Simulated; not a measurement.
# CaF2 (Fluorite) (Fm-3m): further runs

Runs on CaF2 (Fluorite). Level: PBE+D4. Tasks: single point, equation of state.

Program: an electronic-structure code. These are calculated values, not measurements. Logs are shortened: lines on timing, memory, paths and dates and some standing lists are left out, and cuts for length are marked.

### 1 Starting point

Symmetry: Fm-3m, No. 225, cubic system. The conventional cell has a = 5.462 Å, b = 5.462 Å, c = 5.462 Å, α = 90.00°, β = 90.00°, γ = 90.00°. Ca (site symmetry m-3m) is surrounded by 8 F at 2.37 Å. Around F (site symmetry -43m) lie 4 Ca at 2.37 Å.

### 2 Single point, PBE+D4, 12.76 Å³/atom (volume scaled by 0.94)

Input file input.yaml:

```yaml
crystal:
  lattice:
    - [0.0, 2.6752496629, 2.6752496629]
    - [2.6752496629, 0.0, 2.6752496629]
    - [2.6752496629, 2.6752496629, 0.0]
  atoms:
    - { symbol: Ca, position: [0.0, 0.0, 0.0] }
    - { symbol: F, position: [0.75, 0.75, 0.75] }
    - { symbol: F, position: [0.25, 0.25, 0.25] }
hamiltonian:
  xc: pbe
  pseudopotentials: { kind: paw }
  dispersion: d4
kpoints:
  mp_grid: { grid: [8, 8, 8] }
scf:
  occupations: { method: fermi_dirac, width: 0.05 }
output:
  forces: true
  stress: true
  eigenvalues: true
```

Potentials or basis: built-in PAW.

On the command line:

```bash
$ dft run input.yaml --threads 2 --pin off --max-ram 5120MiB --backend cpu --events-out ev --progress --plain --runs-dir out
```

Output:

```text
Warning: RAYON_NUM_THREADS=2 ignored (pool sized by the plan → 2); use --threads N
Engine: dft, aarch64-unknown-linux-gnu
Pseudopotentials: kind: paw
Pseudopotential: Ca, paw, valence charge 10, recommended cutoff 420 eV (normal), Ca.paw
Pseudopotential: F, paw, valence charge 7, recommended cutoff 420 eV (normal), F.paw
Functional definition: PBE
  parameter kappa = 0.804
  parameter beta = 0.06672455060314922
  exchange = pbe_x(kappa = kappa, mu = beta*pi^2/3)
  correlation = pbe_c(beta = beta)
Crystal: 3 atoms, lattice volume = 38.293 Å³
Basis set: ecut = 420 eV, 725 PW (Γ), exchange–correlation on 54×54×54 points (8 copies of the dense FFT grid, shifted against one another)
Bands: 16, of which v1, the nominal top of the filled ones, is band 12 counted from 1 (11 counted from 0)
Symmetry: 48 space group operations
Space group: Fm-3m (ITA 225), of the structure as read, at distance tolerance 3.4e-5 Å
k-points: 29 of 512
Non-local potential: Ca, projectors of the file, l = 0: 3, l = 1: 2, l = 2: 2
Non-local potential: F, projectors of the file, l = 0: 2, l = 1: 2, l = 2: 1
PAW form: soft (Blöchl's): semilocal exchange-correlation on the pseudo side does not see the compensation charge
PAW one-centre angular grid: Ca, 110 points (default); XC on 64 Gauss nodes
PAW one-centre angular grid: F, 110 points (default); XC on 64 Gauss nodes
Initial density: superposition of atomic densities (neutral atoms: chi_scale 0, normalization atom), corrected by the library's trained network
Initial wavefunctions: pseudopotential atomic-orbital guess
Functional: x = pbe(κ = 0.804, μ = 0.2195149727645171), c = pbe(β = 0.06672455060314922)
SCF iter   1: F=—  HF=-3440.052768 eV  |F-HF|=—  |Δ(HF+E_count)|=         —  Δρ=1.44e-3  dr2=5.86e-4  ethr=1.77e-3  ⟨swp⟩=6.6  Hψ=2874  notcnv=0
preconditioner: auto → none  [insulator: Δε(μ)=7.696 eV  Ē_g=18.756 eV  σ=0.050 eV  W_gap=1.00  n_scr=14 (ndim 8)  ℏωp=28.1 eV  f_vac=0.104  D(μ)=0.00/eV (n_scr^D=0)  ε∞_Penn≈3.3]
SCF iter   2: F=—  HF=-3440.053108 eV  |F-HF|=—  |Δ(HF+E_count)|=   3.40e-4  Δρ=1.63e-3  dr2=6.97e-4  ethr=2.44e-6  ⟨swp⟩=2.0  Hψ=1046  notcnv=0
SCF iter   3: F=—  HF=-3440.052958 eV  |F-HF|=—  |Δ(HF+E_count)|=   1.50e-4  Δρ=4.38e-4  dr2=5.62e-5  ethr=2.44e-6  ⟨swp⟩=2.0  Hψ=636  notcnv=0
SCF iter   4: F=—  HF=-3440.052868 eV  |F-HF|=—  |Δ(HF+E_count)|=   9.07e-5  Δρ=6.42e-5  dr2=5.97e-7  ethr=2.34e-7  ⟨swp⟩=2.6  Hψ=750  notcnv=0
SCF iter   5: F=—  HF=-3440.052874 eV  |F-HF|=—  |Δ(HF+E_count)|=   6.31e-6  Δρ=3.69e-5  dr2=4.03e-7  ethr=2.49e-9  ⟨swp⟩=2.0  Hψ=812  notcnv=0
SCF iter   6: F=-3440.052874 eV  HF=-3440.052874 eV  |F-HF|=8.45e-8  |Δ(HF+E_count)|=   8.39e-8  Δρ=1.74e-5  dr2=9.79e-8  ethr=4.17e-10  ⟨swp⟩=2.1  Hψ=1563  notcnv=0
SCF 1 converged in 6 iterations: F = -3440.052874 eV  dr2 = 9.79e-8
SCF converged after 6 iterations
Free energy (F): -3440.052874 eV
Harris-Foulkes:  -3440.052874 eV  (|F-HF|=8.45e-8)
Internal energy: -3440.052874 eV  (E = F + TS)
E sigma→0 (E₀):  -3440.052874 eV
Fermi energy:    7.851592 eV
--- Per-component energies (eV) ---
  E_band       = -170.815188
  E_kinetic    = 696.408884
  E_local      = -1738.230469  (includes V_loc(G=0)·N_el)
  E_nonlocal   = 210.479728
  E_hartree    = 618.629686
  E_xc         = -299.650369
  E_vxc        = -379.461474  (∫ρ·V_xc dr)
  E_paw        = -1259.937765  (= ΣΔE_a)
  E_vpaw       = -197.266839  (= ΣTr[D̂ρ^β])
  E_aug_tail   = 0.004131  (compensation charges beyond the density's cutoff)
  E_ewald      = -1667.429079
  E_disp       = -0.327621  (pairwise vdW)
  E_smearing   = -0.000000  (= −TS)
  E_closure    = 0.000000  (closes the sum)
  Σ components = -3440.052874   (vs F -3440.052874, Δ=0.00e0)
--- Forces (eV/Å), atoms counted from 1 ---
  atom   1  Ca    -0.00000000     0.00000000    -0.00000000
  atom   2  F      0.00000000    -0.00000000     0.00000000
  atom   3  F      0.00000000     0.00000000    -0.00000000
  max |Σ_I F_I| component: 1.16e-17 eV/Å
--- Stress (GPa, compression-positive) ---
        6.920969      -0.000000      -0.000000
        0.000000       6.920969      -0.000000
        0.000000       0.000000       6.920969
  P = ⅓ Tr σ = 6.9210 GPa (69.210 kbar)
--- Band table (eV; the first three rows and the last of 29) ---
  k-point 0: bands = ["-31.7927", "-16.1361", "-15.2717", "-12.7301", "-12.7301", "-12.7301", "1.6409", "1.6409", "1.6409", "3.6807", "3.6807", "3.6807", "11.6241", "13.3555", "13.3555", "15.6692"]
  k-point 1: bands = ["-31.7859", "-16.1821", "-15.3177", "-12.7381", "-12.7381", "-12.6541", "1.7188", "1.7188", "1.7876", "3.4881", "3.6028", "3.6028", "12.0350", "13.3948", "13.3948", "15.5049"]
  k-point 2: bands = ["-31.7694", "-16.2613", "-15.4651", "-12.7574", "-12.7574", "-12.4611", "1.9212", "1.9212", "2.1356", "3.0844", "3.4077", "3.4077", "12.9415", "13.4861", "13.4861", "15.2525"]
  k-point 28: bands = ["-31.7304", "-16.1315", "-16.1315", "-12.8694", "-12.3554", "-12.3554", "1.5326", "1.6779", "2.8403", "2.8403", "3.6376", "3.8455", "12.5923", "14.0027", "14.2667", "14.2667"]
```

Run time: 0.8 s. Hardware: 2 threads of Arm Neoverse V1, shared host; peak memory 0.28 GiB.

Results:

```yaml
Free_energy: -3440.0529 eV
Pressure: 6.9 GPa
Band_gap_on_the_k_mesh: 7.68 eV, indirect (least direct gap 7.94 eV)
```

Caveat: the pressure holds a Pulay correction of +0.6 GPa for the finite cutoff.

### 3 Single point, PBE+D4, 13.04 Å³/atom (volume scaled by 0.96)

Edit input.yaml of step 2 so:

```diff
@@ -2,5 +2,5 @@
   lattice:
-    - [0.0, 2.6752496629, 2.6752496629]
-    - [2.6752496629, 0.0, 2.6752496629]
-    - [2.6752496629, 2.6752496629, 0.0]
+    - [0.0, 2.69409007, 2.69409007]
+    - [2.69409007, 0.0, 2.69409007]
+    - [2.69409007, 2.69409007, 0.0]
   atoms:
```

Potentials or basis: built-in PAW.

On the command line:

```bash
$ dft run input.yaml --threads 2 --pin off --max-ram 5120MiB --backend cpu --events-out ev --progress --plain --runs-dir out
```

Wall time 0.81 s (2 threads of Arm Neoverse V1, shared host); peak memory 0.28 GiB.

It converged, with:

| Property | Result |
| --- | --- |
| Free energy | -3440.0821 eV |
| Pressure | 4.7 GPa |
| Band gap on the k mesh | 7.55 eV, indirect (least direct gap 7.81 eV) |

Caveat: the pressure holds a Pulay correction of +0.6 GPa for the finite cutoff.

### 4 Single point, PBE+D4, 13.31 Å³/atom (volume scaled by 0.98)

Edit input.yaml of step 3 so:

```diff
@@ -2,5 +2,5 @@
   lattice:
-    - [0.0, 2.69409007, 2.69409007]
-    - [2.69409007, 0.0, 2.69409007]
-    - [2.69409007, 2.69409007, 0.0]
+    - [0.0, 2.7126705887, 2.7126705887]
+    - [2.7126705887, 0.0, 2.7126705887]
+    - [2.7126705887, 2.7126705887, 0.0]
   atoms:
```

On the command line:

```bash
$ dft run input.yaml --threads 2 --pin off --max-ram 5120MiB --backend cpu --events-out ev --progress --plain --runs-dir out
```

It took 1.3 s on 2 threads of Arm Neoverse V1, shared host; peak memory 0.28 GiB.

It converged, with:

| Quantity | Value |
| --- | --- |
| Free energy | -3440.1012 eV |
| Pressure | 2.7 GPa |
| Band gap on the k mesh | 7.42 eV, indirect (least direct gap 7.68 eV) |

Caveat: the pressure holds a Pulay correction of +0.6 GPa for the finite cutoff.

### 5 Single point, PBE+D4, 13.58 Å³/atom

Edit input.yaml of step 4 so:

```diff
@@ -2,5 +2,5 @@
   lattice:
-    - [0.0, 2.7126705887, 2.7126705887]
-    - [2.7126705887, 0.0, 2.7126705887]
-    - [2.7126705887, 2.7126705887, 0.0]
+    - [0.0, 2.731, 2.731]
+    - [2.731, 0.0, 2.731]
+    - [2.731, 2.731, 0.0]
   atoms:
```

On the command line:

```bash
$ dft run input.yaml --threads 2 --pin off --max-ram 5120MiB --backend cpu --events-out ev --progress --plain --runs-dir out
```

Run time: 0.81 s. Hardware: 2 threads of Arm Neoverse V1, shared host; peak memory 0.28 GiB.

Results (log left out):

```yaml
Free_energy: -3440.1103 eV
Pressure: 0.9 GPa
Band_gap_on_the_k_mesh: 7.30 eV, indirect (least direct gap 7.56 eV)
```

Caveat: the pressure holds a Pulay correction of +0.6 GPa for the finite cutoff.

### 6 Single point, PBE+D4, 13.85 Å³/atom (volume scaled by 1.02)

Edit input.yaml of step 5 so:

```diff
@@ -2,5 +2,5 @@
   lattice:
-    - [0.0, 2.731, 2.731]
-    - [2.731, 0.0, 2.731]
-    - [2.731, 2.731, 0.0]
+    - [0.0, 2.7490866198, 2.7490866198]
+    - [2.7490866198, 0.0, 2.7490866198]
+    - [2.7490866198, 2.7490866198, 0.0]
   atoms:
```

Potentials or basis: built-in PAW.

On the command line:

```bash
$ dft run input.yaml --threads 2 --pin off --max-ram 5120MiB --backend cpu --events-out ev --progress --plain --runs-dir out
```

Wall time 0.8 s (2 threads of Arm Neoverse V1, shared host); peak memory 0.28 GiB.

Results (log left out):

```
Free energy            : -3440.1108 eV
Pressure               : -0.7 GPa
Band gap on the k mesh : 7.18 eV, indirect (least direct gap 7.44 eV)
```

Caveat: the pressure holds a Pulay correction of +0.6 GPa for the finite cutoff.

### 7 Single point, PBE+D4, 14.12 Å³/atom (volume scaled by 1.04)

Edit input.yaml of step 6 so:

```diff
@@ -2,5 +2,5 @@
   lattice:
-    - [0.0, 2.7490866198, 2.7490866198]
-    - [2.7490866198, 0.0, 2.7490866198]
-    - [2.7490866198, 2.7490866198, 0.0]
+    - [0.0, 2.7669383318, 2.7669383318]
+    - [2.7669383318, 0.0, 2.7669383318]
+    - [2.7669383318, 2.7669383318, 0.0]
   atoms:
```

On the command line:

```bash
$ dft run input.yaml --threads 2 --pin off --max-ram 5120MiB --backend cpu --events-out ev --progress --plain --runs-dir out
```

Run time: 0.82 s. Hardware: 2 threads of Arm Neoverse V1, shared host; peak memory 0.28 GiB.

Results (log left out):

```
Free energy            : -3440.1037 eV
Pressure               : -2.1 GPa
Band gap on the k mesh : 7.07 eV, indirect (least direct gap 7.32 eV)
```

Caveat: the pressure holds a Pulay correction of +0.6 GPa for the finite cutoff.

### 8 Single point, PBE+D4, 14.39 Å³/atom (volume scaled by 1.06)

Edit input.yaml of step 7 so:

```diff
@@ -2,5 +2,5 @@
   lattice:
-    - [0.0, 2.7669383318, 2.7669383318]
-    - [2.7669383318, 0.0, 2.7669383318]
-    - [2.7669383318, 2.7669383318, 0.0]
+    - [0.0, 2.784562618, 2.784562618]
+    - [2.784562618, 0.0, 2.784562618]
+    - [2.784562618, 2.784562618, 0.0]
   atoms:
```

On the command line:

```bash
$ dft run input.yaml --threads 2 --pin off --max-ram 5120MiB --backend cpu --events-out ev --progress --plain --runs-dir out
```

Wall time 0.82 s (2 threads of Arm Neoverse V1, shared host); peak memory 0.28 GiB.

Results (log left out):

* Free energy: -3440.0898 eV
* Pressure: -3.4 GPa
* Band gap on the k mesh: 6.96 eV, indirect (least direct gap 7.21 eV)

Caveat: the pressure holds a Pulay correction of +0.5 GPa for the finite cutoff.

### 9 Equation of state, PBE+D4

Potentials or basis: built-in PAW.

This step only gathers the single runs of the series.

What came out:

| Quantity | Value |
| --- | --- |
| Equilibrium volume | 13.73 Å³/atom |
| Bulk modulus | 80 GPa |
| Pressure derivative of the bulk modulus | 4.5 (rough: it moves with the points fitted) |

Energy against volume, from the lowest point:
| volume (Å³/atom) | energy (meV/atom) |
| --- | --- |
| 12.764 | 19.32 |
| 13.036 | 9.56 |
| 13.308 | 3.22 |
| 13.579 | 0.18 |
| 13.851 | 0.00 |
| 14.122 | 2.36 |
| 14.394 | 7.00 |
